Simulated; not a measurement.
# Straining NbB2

These are results of an electronic-structure code, DFT PBE, scalar-relativistic, plane waves, PAW, not measurements. Run with 420 eV cutoff, 15×15×12 k-mesh, Gaussian smearing of 0.10 eV, no spin polarisation.

Starting point, cell and atoms relaxed:

```xyz
3
Lattice="3.1081 0.0000 0.0000 -1.5541 2.6917 0.0000 0.0000 0.0000 3.3290" Properties=species:S:1:pos:R:3 pbc="T T T"
Nb    0.0000    0.0000    0.0000
B     0.0000    1.7945    1.6645
B     1.5541    0.8972    1.6645
```

Deformation: c alone is stretched, the rest of the cell is held and the atoms relax, all within the symmetry that the strain leaves. Energies are extrapolated to zero smearing.

```csv
strain (%),ΔE (meV/atom),a (Å),b (Å),c (Å)
-4.5,28.1,3.108,3.108,3.179
-3.0,12.3,3.108,3.108,3.229
-1.5,3.1,3.108,3.108,3.279
+0.0,0.0,3.108,3.108,3.329
+1.5,2.9,3.108,3.108,3.379
+3.0,10.9,3.108,3.108,3.429
+4.5,23.1,3.108,3.108,3.479
```

(1) What stiffness (1/V) d²E/dε² at zero strain does a cubic fit over all points give?

## Answers

(1) A cubic fit gives (1/V) d²E/dε² = 435 GPa at zero strain (the elastic constant along c at held a and b).

Timing: 7 of the runs behind this (PBE single point; inputs of 3 atoms) took 2.7 to 4.8 s of wall time each (median 2.9 s), on one thread (processor not recorded). Launch command of the longest: `dft run input.yaml --threads 1 --pin off --max-ram 1331MiB --backend cpu --events-out ev --progress --plain --runs-dir out`. The program was a development build.
